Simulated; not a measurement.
Runs of the program on TePb. The structure is cubic, space group Fm-3m (No. 225). Conventional cell: a = 6.462 Å, b = 6.462 Å, c = 6.462 Å, α = 90.00°, β = 90.00°, γ = 90.00°. Pb (site symmetry m-3m) is surrounded by 6 Te at 3.23 Å. Te (site symmetry m-3m) has 6 Pb at 3.23 Å as nearest neighbours.

| task | level | potentials or basis | spin | cell | k mesh | cutoff (eV) | pressure (GPa) |
| --- | --- | --- | --- | --- | --- | --- | --- |
| band structure | PBE | all-electron LAPW, scalar-relativistic | off | as given | 5 × 5 × 5 | 179 | 2.1 |
| band structure | r2SCAN | all-electron LAPW, scalar-relativistic | off | as given | 7 × 7 × 7 | 179 | (a) |
| relaxation of cell and atoms | PBE | all-electron LAPW, relativistic spinors | SOC, no magnetisation | relaxed | 5 × 5 × 5 | - | 0.0 |
| band structure | PBE | all-electron LAPW, relativistic spinors | SOC, no magnetisation | as given | 5 × 5 × 5 | 179 | 1.9 |

Alike in all rows: smearing fermi-dirac 0.05 eV; basis error allowed 0.001 eV/atom.

Question: Estimate the missing entries.

Answer: (a) 1.5.

Wall time of the runs with 2 atoms in the input: PBE band structure, 15 s; r2SCAN band structure, 19 s; PBE cell relaxation with spin-orbit coupling, 1.9 min; PBE band structure with spin-orbit coupling, 1.9 min. They ran on one thread of Arm Neoverse V2. This isn't a like-for-like benchmark. The hosts were shared, and the program was a development build.
